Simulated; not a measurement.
# VS, single point

VS is taken as a measured crystal structure (space group P6_3/mmc), 4 atoms in the cell. Source: COD entry 9008922; the sample's temperature and pressure aren't taken into account, and it need not be the stable phase.

Level of theory: DFT, PBE, PAW, plane waves, scalar-relativistic.

Input file:

```yaml
crystal:
  lattice:
    - [3.36000201, 0.0, 0.0]
    - [-1.68000101, 2.9098471, 0.0]
    - [0.0, 0.0, 5.813]
  atoms:
    - { symbol: V, position: [0.0, 0.0, 0.0], spin: 2.0 }
    - { symbol: V, position: [0.0, 0.0, 0.5], spin: 2.0 }
    - { symbol: S, position: [0.33333333, 0.66666667, 0.25] }
    - { symbol: S, position: [0.66666667, 0.33333333, 0.75] }
magnetization:
  spin_polarized: true
hamiltonian:
  xc: pbe
  pseudopotentials: { kind: paw }
basis:
  ecutwfc: 420
kpoints:
  mp_grid: { grid: [7, 7, 4] }
scf:
  occupations: { method: fermi_dirac, width: 0.1 }
  lower_state_search: "off"
output:
  forces: true
  stress: true
```

Launched as:
```sh
dft run input.yaml --threads 2 --pin off --max-ram 5120MiB --backend cpu --events-out ev --progress --plain --runs-dir out
```

What the program printed (shortened):

```
Pseudopotentials: kind: paw
Pseudopotential: V, paw, valence charge 13, recommended cutoff 420 eV (normal), V.paw
Pseudopotential: S, paw, valence charge 6, recommended cutoff 420 eV (normal), S.paw
Functional definition: PBE
Crystal: 4 atoms, lattice volume = 56.834 Å³
Basis set: ecut = 420 eV, 1135 PW (Γ), exchange–correlation on 48×48×80 points (8 copies of the dense FFT grid, shifted against one another)
Bands: 26, of which v1, the nominal top of the filled ones, is band 19 counted from 1 (18 counted from 0)
Symmetry: 24 space group operations
Space group: P63/mmc (ITA 194), of the structure as read, at distance tolerance 3.8e-5 Å
Magnetic group: BNS 194.263 (UNI 1493), of the structure as read, at distance tolerance 3.8e-5 Å
k-points: 24 of 196
Non-local potential: V, projectors of the file, l = 0: 3, l = 1: 2, l = 2: 3, l = 3: 1
Non-local potential: S, projectors of the file, l = 0: 2, l = 1: 2, l = 2: 2
Initial density: superposition of atomic densities (chi_scale 0.1, normalization cell, long waves kept (reshape's long-wave potential 0.00 eV rms))
Starting moments: Σ|m| = 4 μB on 2 of 4 sites
Initial wavefunctions: pseudopotential atomic-orbital guess
Functional: x = pbe(κ = 0.804, μ = 0.2195149727645171), c = pbe(β = 0.06672455060314922)
SCF iter   1: F=—  HF=-7632.787246 eV  |F-HF|=—  |Δ(HF+E_count)|=         —  Δρ=5.97e-2 (↑3.72e-2 ↓5.97e-2)  dr2=5.72e0  dr2_m=3.01e-1  M=3.478 μB ∫|m|=3.675 μB  β_m=0.30  ethr=3.10e-3  ⟨swp⟩=5.0  Hψ=4783  notcnv=0
preconditioner: auto → Kerker (q_TF=auto, 2.551 Å⁻¹)  [metal: Δε(μ)=0.019 eV  Ē_g=6.898 eV  σ=0.100 eV  W_gap=0.05  n_scr=22 (ndim 8)  ℏωp=23.1 eV  f_vac=0.000  D(μ)=5.55/eV (n_scr^D=66)]
spin=Collinear: Kerker preconditioning applied to the charge; magnetization (m = ρ↑ − ρ↓) channel mixes plain (no charge-response kernel on spin).
SCF iter   2: F=—  HF=-7632.104496 eV  |F-HF|=—  |Δ(HF+E_count)|=   6.83e-1  Δρ=3.67e-2 (↑2.85e-2 ↓3.67e-2)  dr2=7.38e-1  dr2_m=4.30e-1  M=3.118 μB ∫|m|=3.251 μB  β_m=0.30  ethr=3.10e-3  ⟨swp⟩=2.9  Hψ=2716  notcnv=0
SCF iter   3: F=—  HF=-7632.068979 eV  |F-HF|=—  |Δ(HF+E_count)|=   3.55e-2  Δρ=3.04e-2 (↑3.04e-2 ↓2.65e-2)  dr2=1.71e-1  dr2_m=3.79e-1  M=2.890 μB ∫|m|=3.010 μB  β_m=0.30  ethr=1.94e-3  ⟨swp⟩=2.0  Hψ=1563  notcnv=0
SCF iter   4: F=—  HF=-7632.085657 eV  |F-HF|=—  |Δ(HF+E_count)|=   1.67e-2  Δρ=2.44e-2 (↑2.44e-2 ↓2.18e-2)  dr2=2.51e-2  dr2_m=2.73e-1  M=2.735 μB ∫|m|=2.849 μB  β_m=0.30  ethr=4.50e-4  ⟨swp⟩=2.5  Hψ=2758  notcnv=0
SCF iter   5: F=—  HF=-7632.123019 eV  |F-HF|=—  |Δ(HF+E_count)|=   3.74e-2  Δρ=1.99e-2 (↑1.99e-2 ↓1.85e-2)  dr2=1.00e-2  dr2_m=1.90e-1  M=2.622 μB ∫|m|=2.736 μB  β_m=0.30  ethr=6.59e-5  ⟨swp⟩=1.5  Hψ=1329  notcnv=0
SCF iter   6: F=—  HF=-7632.147481 eV  |F-HF|=—  |Δ(HF+E_count)|=   2.45e-2  Δρ=1.65e-2 (↑1.54e-2 ↓1.65e-2)  dr2=1.08e-3  dr2_m=1.32e-1  M=2.524 μB ∫|m|=2.638 μB  β_m=0.30  ethr=2.63e-5  ⟨swp⟩=2.1  Hψ=1807  notcnv=0
SCF iter   7: F=—  HF=-7632.166763 eV  |F-HF|=—  |Δ(HF+E_count)|=   1.93e-2  Δρ=1.46e-2 (↑1.46e-2 ↓1.38e-2)  dr2=5.65e-4  dr2_m=1.05e-1  M=2.414 μB ∫|m|=2.523 μB  β_m=0.30  ethr=2.85e-6  ⟨swp⟩=2.5  Hψ=2480  notcnv=0
SCF iter   8: F=—  HF=-7632.180662 eV  |F-HF|=—  |Δ(HF+E_count)|=   1.39e-2  Δρ=1.27e-2 (↑1.27e-2 ↓1.19e-2)  dr2=3.64e-4  dr2_m=7.90e-2  M=2.325 μB ∫|m|=2.431 μB  β_m=0.30  ethr=1.49e-6  ⟨swp⟩=2.0  Hψ=2197  notcnv=0
SCF iter   9: F=—  HF=-7632.191250 eV  |F-HF|=—  |Δ(HF+E_count)|=   1.06e-2  Δρ=1.12e-2 (↑1.12e-2 ↓1.06e-2)  dr2=3.53e-4  dr2_m=6.20e-2  M=2.239 μB ∫|m|=2.342 μB  β_m=0.30  ethr=9.59e-7  ⟨swp⟩=2.3  Hψ=2108  notcnv=0
SCF iter  10: F=—  HF=-7632.199784 eV  |F-HF|=—  |Δ(HF+E_count)|=   8.53e-3  Δρ=1.03e-2 (↑1.03e-2 ↓9.38e-3)  dr2=6.71e-4  dr2_m=5.04e-2  M=2.157 μB ∫|m|=2.257 μB  β_m=0.30  ethr=9.29e-7  ⟨swp⟩=2.0  Hψ=1928  notcnv=0
SCF iter  11: F=—  HF=-7632.207357 eV  |F-HF|=—  |Δ(HF+E_count)|=   7.57e-3  Δρ=1.02e-2 (↑1.02e-2 ↓8.20e-3)  dr2=2.83e-3  dr2_m=4.39e-2  M=2.073 μB ∫|m|=2.169 μB  β_m=0.30  ethr=9.29e-7  ⟨swp⟩=2.0  Hψ=1996  notcnv=0
[... 1 iterations left out ...]
spin-set hold released at iteration 12 (site moments contracting): the magnetisation degrees of freedom join the quasi-Newton model from the next iteration; the mixer history was flushed
SCF iter  13: F=—  HF=-7632.218588 eV  |F-HF|=—  |Δ(HF+E_count)|=   4.96e-3  Δρ=8.19e-3 (↑8.19e-3 ↓7.11e-3)  dr2=1.09e-3  dr2_m=3.03e-2  M=1.932 μB ∫|m|=2.021 μB  β_m=0.32  ethr=9.29e-7  ⟨swp⟩=2.0  Hψ=2204  notcnv=0
SCF iter  14: F=—  HF=-7632.236121 eV  |F-HF|=—  |Δ(HF+E_count)|=   1.75e-2  Δρ=7.52e-3 (↑7.52e-3 ↓5.14e-3)  dr2=3.90e-3  dr2_m=2.07e-2  M=1.662 μB ∫|m|=1.740 μB  β_m=0.27  ethr=9.29e-7  ⟨swp⟩=2.1  Hψ=2304  notcnv=0
SCF iter  15: F=—  HF=-7632.256178 eV  |F-HF|=—  |Δ(HF+E_count)|=   2.01e-2  Δρ=4.84e-3 (↑3.72e-3 ↓4.84e-3)  dr2=1.03e-3  dr2_m=9.43e-3  M=1.271 μB ∫|m|=1.335 μB  β_m=0.56  ethr=9.29e-7  ⟨swp⟩=2.5  Hψ=2750  notcnv=0
SCF iter  16: F=—  HF=-7632.277187 eV  |F-HF|=—  |Δ(HF+E_count)|=   2.10e-2  Δρ=3.31e-3 (↑2.00e-3 ↓3.31e-3)  dr2=1.48e-3  dr2_m=3.52e-3  M=0.762 μB ∫|m|=0.806 μB  β_m=0.48  ethr=9.29e-7  ⟨swp⟩=2.9  Hψ=2659  notcnv=0
SCF iter  17: F=—  HF=-7632.293698 eV  |F-HF|=—  |Δ(HF+E_count)|=   1.65e-2  Δρ=1.69e-3 (↑1.69e-3 ↓1.25e-3)  dr2=3.57e-3  dr2_m=2.71e-4  M=0.159 μB ∫|m|=0.171 μB  β_m=0.70  ethr=9.29e-7  ⟨swp⟩=3.0  Hψ=2989  notcnv=0
SCF iter  18: F=—  HF=-7632.293683 eV  |F-HF|=—  |Δ(HF+E_count)|=   1.53e-5  Δρ=7.86e-4 (↑7.86e-4 ↓2.91e-4)  dr2=2.56e-4  dr2_m=1.23e-4  M=0.133 μB ∫|m|=0.141 μB  β_m=0.85  ethr=9.29e-7  ⟨swp⟩=2.0  Hψ=2373  notcnv=0
SCF iter  19: F=—  HF=-7632.294207 eV  |F-HF|=—  |Δ(HF+E_count)|=   5.24e-4  Δρ=2.43e-4 (↑2.43e-4 ↓1.05e-4)  dr2=4.04e-5  dr2_m=6.78e-6  M=-0.017 μB ∫|m|=0.018 μB  β_m=0.91  ethr=6.75e-7  ⟨swp⟩=2.1  Hψ=2297  notcnv=0
SCF iter  20: F=—  HF=-7632.294208 eV  |F-HF|=—  |Δ(HF+E_count)|=   7.35e-7  Δρ=5.48e-5 (↑4.88e-5 ↓5.48e-5)  dr2=1.01e-6  dr2_m=1.11e-6  M=-0.007 μB ∫|m|=0.007 μB  β_m=0.96  ethr=1.06e-7  ⟨swp⟩=2.6  Hψ=2019  notcnv=0
SCF iter  21: F=—  HF=-7632.294210 eV  |F-HF|=—  |Δ(HF+E_count)|=   1.59e-6  Δρ=2.82e-5 (↑2.82e-5 ↓1.17e-5)  dr2=5.28e-7  dr2_m=7.87e-8  M=0.002 μB ∫|m|=0.002 μB  β_m=0.98  ethr=2.66e-9  ⟨swp⟩=2.0  Hψ=2176  notcnv=0
iter 22 did not close the SCF: its close was put off for a magnetic moment that had not settled (scf_convergence_deferred on its scf_iter line)
SCF iter  22: F=-7632.294210 eV  HF=-7632.294210 eV  |F-HF|=7.02e-9  |Δ(HF+E_count)|=   1.68e-7  Δρ=7.41e-6 (↑2.98e-6 ↓7.41e-6)  dr2=1.68e-8  dr2_m=8.71e-9  M=-0.000 μB ∫|m|=0.000 μB  β_m=0.95  ethr=2.63e-10  ⟨swp⟩=2.0  Hψ=4561  notcnv=0
iter 23 did not close the SCF: its close was put off for a magnetic moment that had not settled (scf_convergence_deferred on its scf_iter line)
SCF iter  23: F=-7632.294210 eV  HF=-7632.294210 eV  |F-HF|=1.47e-9  |Δ(HF+E_count)|=   1.03e-8  Δρ=1.77e-6 (↑1.77e-6 ↓1.50e-6)  dr2=2.87e-9  dr2_m=5.67e-10  M=-0.000 μB ∫|m|=0.000 μB  β_m=0.97  ethr=4.41e-11  ⟨swp⟩=1.5  Hψ=3649  notcnv=0
SCF iter  24: F=-7632.294210 eV  HF=-7632.294210 eV  |F-HF|=1.51e-10  |Δ(HF+E_count)|=   1.07e-9  Δρ=5.06e-7 (↑5.06e-7 ↓2.62e-7)  dr2=2.04e-10  dr2_m=3.58e-11  M=-0.000 μB ∫|m|=0.000 μB  ethr=7.55e-12  ⟨swp⟩=1.0  Hψ=3647  notcnv=0
WARN: the starting moments were not kept: the SCF closed with an absolute magnetisation of 5.3e-5 μB, where they sum to 4 μB in size (2 sites). That is at most 0.1 of that sum. Measured as dr2_m measures the in/out step, that magnetisation stands 9.6e-10 eV from none, at or under the dr2_threshold of 1.0e-7 eV: it is no larger than a step whose dr2_m would equal this threshold. The system may hold no moment; this SCF shows only that its start led to no more than that. [...]
SCF 1 converged in 24 iterations: F = -7632.294210 eV  dr2 = 2.04e-10
  greatest PAW one-centre occupation: 0.999 electrons in one spin orbital (limit 2), on the V atom at site 1 (counted from 0), in its partial waves of l = 0
SCF converged after 24 iterations
Magnetization: -0.0000 μB (19.0000 up, 19.0000 down)
Absolute magnetization: 0.0001 μB (∫|ρ↑−ρ↓|, with the PAW one-centre terms)
Spin contamination: 0.0000 ħ² per cell (⟨S²⟩ above its minimum at these occupations)
Per-site moments (μB) at R_I (Å): [(-2.1600e-5, 0.9998), (-2.1600e-5, 0.9998), (1.1078e-6, 0.9998), (1.1078e-6, 0.9998)]
Free energy (F): -7632.294210 eV
Harris-Foulkes:  -7632.294210 eV  (|F-HF|=1.51e-10)
Internal energy: -7632.154555 eV  (E = F + TS)
E sigma→0 (E₀):  -7632.224383 eV
Entropy (-TS):   -0.139654 eV (-34.914 meV/atom)
Fermi energy:    14.189670 eV
--- Per-component energies (eV) ---
  E_band       = -309.950904
  E_kinetic    = 892.490788
  E_local      = -2409.067428  (includes V_loc(G=0)·N_el)
  E_nonlocal   = -32.467388
  E_hartree    = 1078.272356
  E_xc         = -456.808378
  E_vxc        = -508.210702  (∫ρ·V_xc dr)
  E_paw        = -3428.558928  (= ΣΔE_a)
  E_vpaw       = -409.240549  (= ΣTr[D̂ρ^β])
  E_aug_tail   = 0.000542  (compensation charges beyond the density's cutoff)
  E_ewald      = -3276.016119
  E_smearing   = -0.139654  (= −TS)
  E_closure    = -0.000000  (closes the sum)
  Σ components = -7632.294210   (vs F -7632.294210, Δ=0.00e0)
--- Forces (eV/Å), atoms counted from 1 ---
  atom   1  V     -0.00000000    -0.00000000     0.00000000
  atom   2  V     -0.00000000     0.00000000     0.00000000
  atom   3  S      0.00000000    -0.00000000     0.00000000
  atom   4  S     -0.00000000     0.00000000     0.00000000
  max |Σ_I F_I| component: 6.94e-18 eV/Å
--- Stress (GPa, compression-positive) ---
      -10.508242       0.000000       0.000000
        0.000000     -10.508242       0.000000
        0.000000       0.000000       3.791680
  P = ⅓ Tr σ = -5.7416 GPa (-57.416 kbar)
```

The program warns that the starting moments weren't kept.

The run took 5 s on 2 threads of Arm Neoverse V1 (shared host), peak memory 0.35 GiB.
